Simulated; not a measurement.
A sound run on NiO2 (P-3m1), volume scaled by 1.25, no spin polarisation (DFT, PBE, PAW with the program's default frozen-core files, scalar-relativistic):

```yaml
crystal:
  lattice:
    - [3.0148963699, 0.0, 0.0]
    - [-1.507448185, 2.6109768461, 0.0]
    - [0.0, 0.0, 4.9748837796]
  atoms:
    - { symbol: Ni, position: [0.0, 0.0, 0.5] }
    - { symbol: O, position: [0.6666666667, 0.3333333333, 0.706039] }
    - { symbol: O, position: [0.3333333333, 0.6666666667, 0.293961] }
kpoints:
  mp_grid: { grid: [9, 9, 5] }
scf:
  occupations: { method: fermi_dirac, width: 0.03 }
  lower_state_search: "off"
hamiltonian:
  xc: pbe
  pseudopotentials: { kind: paw }
output:
  forces: true
  stress: true
  eigenvalues: true
  write_density: true
  write_potential: true
  elf: true
  volumetric_format: npy
```

It converged in 8 iterations. The run has no spin polarisation. Pressure -23.56 GPa.

The input is then changed, output keys apart:

```diff
-  mp_grid: { grid: [9, 9, 5] }
+  mp_grid: { grid: [6, 6, 3] }
-  occupations: { method: fermi_dirac, width: 0.03 }
+  occupations: { method: tetrahedron }
```

Q: How does the run end?

A: The calculation finished and met its thresholds. The change did no harm here: the energy is that of the sound run to 1 meV per atom.
```
Warning: output.forces, output.stress, relax.cell or npt_langevin: where a Kohn–Sham band that disperses or a degenerate level is filled in part under the method tetrahedron, the forces or the stress that this run publishes need not agree with its energy (scf.occupations.method in the input reference, under Limitations); prefer a smearing scheme for the forces or the stress
Engine: dft
Pseudopotentials: kind: paw
Pseudopotential: Ni, paw, valence charge 18, recommended cutoff 420 eV (normal), Ni.paw
Pseudopotential: O, paw, valence charge 6, recommended cutoff 420 eV (normal), O.paw
Functional definition: PBE
  parameter kappa = 0.804
  parameter beta = 0.06672455060314922
  exchange = pbe_x(kappa = kappa, mu = beta*pi^2/3)
  correlation = pbe_c(beta = beta)
Crystal: 3 atoms, lattice volume = 39.161 Å³
Basis set: ecut = 420 eV, 761 PW (Γ), exchange–correlation on 48×48×72 points (8 copies of the dense FFT grid, shifted against one another)
Bands: 19, of which v1, the nominal top of the filled ones, is band 15 counted from 1 (14 counted from 0)
Symmetry: 12 space group operations
Space group: P-3m1 (ITA 164), of the structure as read, at distance tolerance 3.4e-5 Å
k-points: 17 of 108
Non-local potential: Ni, projectors of the file, l = 0: 3, l = 1: 2, l = 2: 3, l = 3: 1
Non-local potential: O, projectors of the file, l = 0: 2, l = 1: 2, l = 2: 1
PAW form: soft (Blöchl's): semilocal exchange-correlation on the pseudo side does not see the compensation charge
PAW one-centre angular grid: Ni, 590 points (default); XC on 64 Gauss nodes
PAW one-centre angular grid: O, 110 points (default); XC on 64 Gauss nodes
[...]
  E_vpaw       = -580.340463  (= ΣTr[D̂ρ^β])
  E_aug_tail   = 0.005320  (compensation charges beyond the density's cutoff)
  E_ewald      = -2445.499589
  E_smearing   = -0.000000  (= −TS)
  E_closure    = 0.000000  (closes the sum)
  Σ components = -6971.088515   (vs F -6971.088515, Δ=0.00e0)
--- Forces (eV/Å), atoms counted from 1 ---
  atom   1  Ni     0.00000000     0.00000000     0.00000000
  atom   2  O     -0.00000000     0.00000000    -2.10899069
  atom   3  O      0.00000000    -0.00000000     2.10899069
  max |Σ_I F_I| component: 4.63e-18 eV/Å
--- Stress (GPa, compression-positive) ---
      -26.605258      -0.000000      -0.000000
       -0.000000     -26.605258       0.000000
       -0.000000       0.000000     -17.468513
  P = ⅓ Tr σ = -23.5597 GPa (-235.597 kbar)
--- Band table (eV; the first three rows and the last of 17) ---
  k-point 0: bands = ["-99.5267", "-59.9454", "-59.9454", "-59.7064", "-13.8085", "-12.2877", "-0.2523", "0.0816", "0.0816", "2.5966", "2.5966", "3.3690", "3.3690", "3.7034", "3.7817", "5.7981", "5.7981", "10.3251", "14.2032"]
  k-point 1: bands = ["-99.5267", "-59.9454", "-59.9454", "-59.7064", "-13.7557", "-12.3647", "0.0593", "0.0869", "0.0869", "2.5954", "2.5954", "3.0342", "3.3497", "3.3497", "3.9174", "5.8178", "5.8178", "11.2563", "13.3857"]
  k-point 2: bands = ["-99.5264", "-59.9499", "-59.9465", "-59.7058", "-13.5785", "-12.2886", "-0.0120", "0.0627", "0.2327", "1.7633", "2.2015", "3.0493", "3.5549", "3.8215", "3.8877", "5.2938", "5.7042", "11.4205", "15.2558"]
  k-point 16: bands = ["-99.5252", "-59.9581", "-59.9581", "-59.7037", "-12.4812", "-12.4812", "-0.0016", "-0.0016", "0.2696", "1.5078", "1.5078", "2.0063", "2.8352", "3.5000", "3.5000", "5.3156", "5.3156", "15.9699", "17.1279"]
```

Of two timed runs behind this (inputs of 3 atoms), the shorter took 1.1 s of wall time and the longer 2.3 s, on 2 threads of Arm Neoverse V1. Launch command: `dft run input.yaml --threads 2 --pin off --max-ram 6144MiB --backend cpu --events-out ev --progress --plain --runs-dir out`. The hosts were shared with other jobs. The program was a development build.
